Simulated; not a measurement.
# Co2Ge: one candidate of a structure search

Aim: relax a trial structure of Co2Ge and see where it ends.

Computed with an electronic-structure code (DFT PBE, scalar-relativistic, plane waves, PAW, unless a step's input says otherwise).

**Measured values to compare with.**

From “Structure and Magnetism of Co2Ge Nanoparticles”, 2019, pmc:6836187, for a bulk crystal of Co2Ge: lattice constant a 3.914 Å; lattice constant c 5.004 Å.

The runs below are set against these values where they give the same quantity.

### Step 1. The system as given

Symmetry: P6_3/mmc, No. 194, hexagonal system. Conventional cell: a = 4.005 Å, b = 4.005 Å, c = 5.015 Å, α = 90.00°, β = 90.00°, γ = 120.00°. Co (site symmetry -6m2) has 5 Ge at 2.31 to 2.51 Å and 6 Co at 2.63 Å as nearest neighbours. Co (site symmetry -3m) has 8 Co at 2.51 to 2.63 Å and 6 Ge at 2.63 Å as nearest neighbours. Ge (site symmetry -6m2) has 11 Co at 2.31 to 2.63 Å as nearest neighbours.

Structure file:

```
Co Ge
1.0
     4.00528    0.00000    0.00000
    -2.00264    3.46867    0.00000
     0.00000    0.00000    5.01505
Co Ge
4 2
Direct
  0.66667 0.33333 0.25000
  0.00000 0.00000 0.50000
  0.00000 0.00000 0.00000
  0.33333 0.66667 0.75000
  0.33333 0.66667 0.25000
  0.66667 0.33333 0.75000
```

The start is a polymorph listed in a database, not an invented cell.

### Step 2. A first look at the guess

Input file input.yaml:

```yaml
crystal:
  lattice:
    - [4.00527999, 0.0, 0.0]
    - [-2.00264, 3.46867422, 0.0]
    - [0.0, 0.0, 5.01504898]
  atoms:
    - { symbol: Co, position: [0.66666667, 0.33333333, 0.25], spin: 3.0 }
    - { symbol: Co, position: [0.0, 0.0, 0.5], spin: -3.0 }
    - { symbol: Co, position: [0.0, 0.0, 0.0], spin: 3.0 }
    - { symbol: Co, position: [0.33333333, 0.66666667, 0.75], spin: 3.0 }
    - { symbol: Ge, position: [0.33333333, 0.66666667, 0.25] }
    - { symbol: Ge, position: [0.66666667, 0.33333333, 0.75] }
basis:
  ecutwfc: 420
kpoints:
  mp_grid: { grid: [6, 6, 4] }
hamiltonian:
  xc: pbe
scf:
  occupations: { method: gaussian, width: 0.1 }
  lower_state_search: "off"
output:
  forces: true
  stress: true
  eigenvalues: true
  populations: true
magnetization:
  spin_polarized: true
```

Command:

```console
$ dft run input.yaml --threads 1 --pin off --max-ram 2560MiB --backend cpu --events-out ev --progress --plain --runs-dir out
```

The program printed (excerpt; [...] marks lines left out):

```text
Warning: RAYON_NUM_THREADS=1 ignored (pool sized by the plan → 1); use --threads N
[...]
Pseudopotentials: kind: paw
Pseudopotential: Co, paw, valence charge 17, recommended cutoff 420 eV (normal), Co.paw
Pseudopotential: Ge, paw, valence charge 14, recommended cutoff 420 eV (normal), Ge.paw
Functional definition: PBE
[...]
Crystal: 6 atoms, lattice volume = 69.674 Å³
Basis set: ecut = 420 eV, 1385 PW (Γ), exchange–correlation on 54×54×72 points (8 copies of the dense FFT grid, shifted against one another)
Bands: 65, of which v1, the nominal top of the filled ones, is band 48 counted from 1 (47 counted from 0)
Symmetry: 12 space group operations
Space group: P-3m1 (ITA 164), of the structure as read, at distance tolerance 4.1e-5 Å
Magnetic group: BNS 164.85 (UNI 1315), of the structure as read, at distance tolerance 4.1e-5 Å
k-points: 24 of 144
[...]
Starting moments: Σ|m| = 12 μB on 4 of 6 sites
[...]
SCF iter   1: F=—  HF=-29093.033852 eV  |F-HF|=—  |Δ(HF+E_count)|=         —  Δρ=1.72e-1 (↑1.32e-1 ↓1.72e-1)  dr2=5.32e0  dr2_m=1.38e1  M=2.702 μB ∫|m|=6.246 μB  β_m=0.30  ethr=3.10e-3  ⟨swp⟩=5.1  Hψ=10082  notcnv=0  defer=54
[...]
spin=Collinear: Kerker preconditioning applied to the charge; magnetization (m = ρ↑ − ρ↓) channel mixes plain (no charge-response kernel on spin).
[...]
SCF converged after 39 iterations
Magnetization: -0.1308 μB (47.9346 up, 48.0654 down)
Absolute magnetization: 0.1536 μB (∫|ρ↑−ρ↓|, with the PAW one-centre terms)
Spin contamination: 0.0004 ħ² per cell (⟨S²⟩ above its minimum at these occupations)
Per-site moments (μB) at R_I (Å): [(-0.027588010497029573, 0.9538854105838037), (-0.042942695203501094, 1.0343538521250002), (-0.04296720004552102, 1.0343538521250002), (-0.027588010497029157, 0.9538854105838037), (0.0013243516133885156, 0.9538854105838037), (0.0013243516133882203, [...]
Free energy (F): -29095.034072 eV
[...]
E sigma→0 (E₀):  -29095.018600 eV
Entropy (-TS):   -0.030943 eV (-5.157 meV/atom)
Fermi energy:    17.911623 eV
[...]
--- Forces (eV/Å), atoms counted from 1 ---
  atom   1  Co    -0.00000000    -0.00000000    -0.00001315
  atom   2  Co     0.00000000    -0.00000000     0.00000000
  atom   3  Co    -0.00000000    -0.00000000     0.00000000
  atom   4  Co     0.00000000     0.00000000     0.00001315
  atom   5  Ge    -0.00000000     0.00000000    -0.00000441
  atom   6  Ge     0.00000000     0.00000000     0.00000441
[...]
--- Stress (GPa, compression-positive) ---
       -0.992406       0.000000      -0.000000
        0.000000      -0.992406       0.000000
       -0.000000       0.000000      -0.684124
  P = ⅓ Tr σ = -0.8896 GPa (-8.896 kbar)
--- Band table (eV; the first three rows and the last of 48) ---
[...]
--- Löwdin populations: 6 sites ---
  site symbol       q [e]    m [muB]
     0     Co     16.6330    -0.0275
     1     Co     16.5654    -0.0433
     2     Co     16.5655    -0.0434
     3     Co     16.6330    -0.0275
     4     Ge     14.4617     0.0037
     5     Ge     14.4617     0.0037
  spilling = 0.007080 (of n_electrons = 96.000000)
```

Run time: 64 s. Hardware: 1 thread of AMD EPYC 7R43 (Zen 3), shared host; peak memory 0.52 GiB.

Site by site:

| atom | moment in the atom's sphere (μB) | Löwdin electrons |
| --- | --- | --- |
| Co1 | -0.03 | 16.63 |
| Co2 | -0.04 | 16.57 |
| Co3 | -0.04 | 16.57 |
| Co4 | -0.03 | 16.63 |
| Ge5 | 0.00 | 14.46 |
| Ge6 | 0.00 | 14.46 |

The Löwdin counts miss 0.68 of the 96 electrons, which the atomic orbitals do not span, so they are no charges.

Read-out: pressure -0.9 GPa, largest force 0.00 eV/Å, gap on this mesh none (metal). The relaxation goes to the converged mesh at once.

### Step 3. Relaxation on the finer mesh

Input file input.yaml:

```yaml
crystal:
  lattice:
    - [4.00527999, 0.0, 0.0]
    - [-2.00264, 3.46867422, 0.0]
    - [0.0, 0.0, 5.01504898]
  atoms:
    - { symbol: Co, position: [0.66666667, 0.33333333, 0.25], spin: -0.06 }
    - { symbol: Co, position: [0.0, 0.0, 0.5], spin: -0.09 }
    - { symbol: Co, position: [0.0, 0.0, 0.0], spin: -0.09 }
    - { symbol: Co, position: [0.33333333, 0.66666667, 0.75], spin: -0.06 }
    - { symbol: Ge, position: [0.33333333, 0.66666667, 0.25] }
    - { symbol: Ge, position: [0.66666667, 0.33333333, 0.75] }
basis:
  ecutwfc: 420
kpoints:
  mp_grid: { grid: [12, 12, 8] }
hamiltonian:
  xc: pbe
scf:
  occupations: { method: gaussian, width: 0.1 }
output:
  forces: true
  stress: true
  eigenvalues: true
  populations: true
  write_density: true
  write_potential: true
  elf: true
  volumetric_format: npy
magnetization:
  spin_polarized: true
relax:
  adjacent_minimum: "off"
  f_tol: 0.01
  max_steps: 80
  cell: { stress_tol: 0.05 }
```

Command:

```console
$ dft run input.yaml --threads 1 --pin off --max-ram 2560MiB --backend cpu --events-out ev --progress --plain --runs-dir out
```

The program printed (excerpt; [...] marks lines left out):

```text
Warning: RAYON_NUM_THREADS=1 ignored (pool sized by the plan → 1); use --threads N
[...]
[... 4 set-up lines as earlier in the session ...]
[...]
Crystal: 6 atoms, lattice volume = 69.674 Å³
Basis set: ecut = 420 eV, 1385 PW (Γ), exchange–correlation on 54×54×72 points (8 copies of the dense FFT grid, shifted against one another)
Bands: 58, of which v1, the nominal top of the filled ones, is band 48 counted from 1 (47 counted from 0)
Symmetry: 24 space group operations
Space group: P63/mmc (ITA 194), of the structure as read, at distance tolerance 4.1e-5 Å
Magnetic group: BNS 194.263 (UNI 1493), of the structure as read, at distance tolerance 4.1e-5 Å
k-points: 95 of 1152
[...]
Starting moments: Σ|m| = 0.3 μB on 4 of 6 sites
[...]
WARN: the starting moments were not kept: the SCF closed with an absolute magnetisation of 1.5e-4 μB, where they sum to 0.3 μB in size (4 sites). That is at most 0.1 of that sum. Measured as dr2_m measures the in/out step, that magnetisation stands 1.4e-8 eV from none, at or under the [...]
  cell:  # Å, volume = 69.3672 Å³
    - [3.9992649881527735, 2.8824161362797997e-9, -3.124387739154317e-35]
    - [-1.9996324965726322, 3.4634650747647657, 5.620892605985605e-35]
    - [-3.912075460843562e-35, 3.912075460843562e-35, 5.007986609264524]
  atoms:
    - { symbol: Co, position: [0.6666666666666666, 0.3333333333333333, 0.24999999999999997] }
    - { symbol: Co, position: [-2.958856110609074e-35, -1.1760189491412543e-35, 0.49999999999999994] }
    - { symbol: Co, position: [3.273224077344513e-36, -2.217084909033516e-35, 9.651670480252554e-86] }
    - { symbol: Co, position: [0.3333333333333332, 0.6666666666666665, 0.7499999999999999] }
    - { symbol: Ge, position: [0.3333333333333332, 0.6666666666666665, 0.24999999999999997] }
    - { symbol: Ge, position: [0.6666666666666666, 0.3333333333333333, 0.7499999999999999] }
--- Löwdin populations: 6 sites ---
  site symbol       q [e]    m [muB]
     0     Co     16.6332    -0.0000
     1     Co     16.5654    -0.0000
     2     Co     16.5654    -0.0000
     3     Co     16.6332    -0.0000
     4     Ge     14.4611     0.0000
     5     Ge     14.4611     0.0000
  spilling = 0.007089 (of n_electrons = 96.000000)
```

Wall time 8.7 min (1 thread of AMD EPYC 7R43 (Zen 3), shared host); peak memory 0.84 GiB.

Step by step:

| step | E - E(step 1) (eV/cell) | largest force component (eV/Å) | pressure (GPa) | volume (Å³) |
| --- | --- | --- | --- | --- |
| 1 | 0.0000 | 0.0000 | -0.90 | 69.67 |
| 2 | -0.0009 | 0.0000 | -0.30 | 69.47 |
| 3 | -0.0011 | 0.0000 | 0.00 | 69.37 |
| 4 | -0.0009 | 0.0000 | 0.00 | 69.37 |

Step 1 is the start. Step 4 repeats the geometry before it on a plane-wave basis chosen anew for that cell, so its energy need not be comparable with the rows above.

|  | before | after | change |
| --- | --- | --- | --- |
| a (Å) | 4.005 | 3.999 | -0.2 % |
| b (Å) | 4.005 | 3.999 | -0.2 % |
| c (Å) | 5.015 | 5.008 | -0.1 % |
| volume (Å³/atom) | 11.61 | 11.56 | -0.4 % |
| shortest distance (Å) | 2.312 | 2.309 | -0.2 % |
| space group (0.01 Å) | P6_3/mmc | P6_3/mmc | same |

The run keeps the 24 symmetry operations of the start, so it could not have lowered the symmetry.

By site:

| atom | Löwdin electrons |
| --- | --- |
| Co1 | 16.63 |
| Co2 | 16.57 |
| Co3 | 16.57 |
| Co4 | 16.63 |
| Ge5 | 14.46 |
| Ge6 | 14.46 |

The Löwdin counts miss 0.68 of the 96 electrons, which the atomic orbitals do not span, so they are no charges.

Density in a lattice plane of the grid's cell (edges 4.00 and 5.01 Å, at 0.333 of the third edge), which holds Co and Ge.

Ten even steps from '0' (0.21 e/Å³) to '9' (45.73 e/Å³):
```
00000000000000000000
00000000000000000000
00000000000000000000
00000000000025410000
00000000000149830000
00000000000025410000
00000000000000000000
00000000000000000000
00000000000000000000
00000000000000000000
00000000000000000000
00000000000000000000
00000000000001100000
00000000000136520000
00000000000159831000
00000000000136520000
00000000000001100000
00000000000000000000
00000000000000000000
00000000000000000000
```
Columns run along the first of these edges and rows up along the second, over one cell in 20 and 20 even steps from the bottom left corner. Atoms in the plane (fractional): Co at (0.67, 0.25), Ge at (0.67, 0.75).

ELF in the same plane.

Values, 12 rows by 10 columns:
```
0.28 0.26 0.26 0.27 0.36 0.37 0.33 0.33 0.35 0.38
0.37 0.27 0.26 0.32 0.43 0.34 0.12 0.08 0.27 0.40
0.40 0.23 0.21 0.31 0.43 0.27 0.00 0.06 0.17 0.41
0.37 0.27 0.26 0.32 0.43 0.34 0.12 0.08 0.27 0.40
0.28 0.26 0.26 0.27 0.36 0.37 0.33 0.33 0.36 0.38
0.22 0.20 0.20 0.21 0.27 0.32 0.34 0.35 0.34 0.28
0.28 0.27 0.27 0.29 0.27 0.17 0.20 0.22 0.17 0.24
0.37 0.39 0.39 0.40 0.24 0.21 0.59 0.70 0.30 0.18
0.40 0.43 0.42 0.43 0.22 0.30 0.92 0.97 0.51 0.18
0.37 0.39 0.38 0.40 0.24 0.21 0.59 0.69 0.30 0.18
0.28 0.27 0.27 0.29 0.27 0.17 0.20 0.22 0.17 0.24
0.22 0.20 0.20 0.21 0.27 0.32 0.34 0.35 0.34 0.28
```
Columns run along the first of these edges and rows up along the second, over one cell in 10 and 12 even steps from the bottom left corner. Atoms in the plane (fractional): Co at (0.67, 0.25), Ge at (0.67, 0.75).

Both are smooth fields of the valence electrons: close to the nuclei they are not physical.

Maxima of ELF outside the ion cores: 0.45 beside Ge, off the lines to its neighbours, 1.2 Å from Ge.

### Step 4. Outcome

| quantity | value |
| --- | --- |
| symmetry at the end (tolerance 0.05 Å) | space group P6_3/mmc (No. 194) |
| conventional cell | a = 3.999 Å, b = 3.999 Å, c = 5.008 Å, α = 90.00°, β = 90.00°, γ = 120.00° |
| volume | 11.56 Å³/atom |
| energy over the elements | -0.07 eV/atom |
| gap on the mesh | none (metal) |

What this shows: The space group P6_3/mmc (No. 194) is kept, at nearly the size of the first guess. It lies below the elements, which doesn't yet make it stable: competing phases were not computed in this session. No finished test with a distortion of lower symmetry is shown, so the end may be a saddle point. Other magnetic orders were not searched. A measured lattice constant a of Co2Ge is 3.914 Å (quoted in “Structure and Magnetism of Co2Ge Nanoparticles”, 2019, pmc:6836187); the calculated 3.999 Å misses it by +2.2 %. That is the cell relaxed with PBE. A measured lattice constant c of Co2Ge is 5.004 Å (quoted in “Structure and Magnetism of Co2Ge Nanoparticles”, 2019, pmc:6836187); the calculated 5.008 Å misses it by +0.1 %. The calculation is for a static lattice.
